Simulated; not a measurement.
The system is MgSe.

```
Se Mg
1.0
     0.00000    2.72550    2.72550
     2.72550    0.00000    2.72550
     2.72550    2.72550    0.00000
Se Mg
1 1
Direct
  0.50000 0.50000 0.50000
  0.00000 0.00000 0.00000
```

Base run:

- Program: an electronic-structure code
- Functional: HSE06
- Potentials or basis: all-electron PAW datasets made for the crystal
- Cutoff: 200 eV
- Density cutoff: 800 eV
- k mesh: 6 × 6 × 6
- Occupations: fermi-dirac, width 0.05 eV
- Spin: no spin polarisation

Its results: band gap on the k mesh 2.67 eV, indirect (least direct gap 3.61 eV).

After a change of settings the same cell gave: band gap on the k mesh 3.37 eV, indirect (least direct gap 4.27 eV). Which change was it?
A. functional from HSE06 to PBEsol; potentials or basis from all-electron PAW datasets made for the crystal to all-electron LAPW, scalar-relativistic; cutoff from 200 eV to 192 eV; density cutoff from 800 eV to 767 eV
B. functional from HSE06 to PBE0
C. k mesh from 6 × 6 × 6 to 4 × 4 × 4
D. functional from HSE06 to PBE; cutoff from 200 eV to 160 eV; density cutoff from 800 eV to 640 eV

B.

Not every run made on this cell is shown here.

Time and hardware: 7 timed runs behind this (inputs of 2 atoms) needed 2.7 to 66 s of wall time each (median 5.8 s), on one thread of various AMD EPYC and Arm Neoverse processors. The hosts were shared, so the times are rough. The program was a development build.
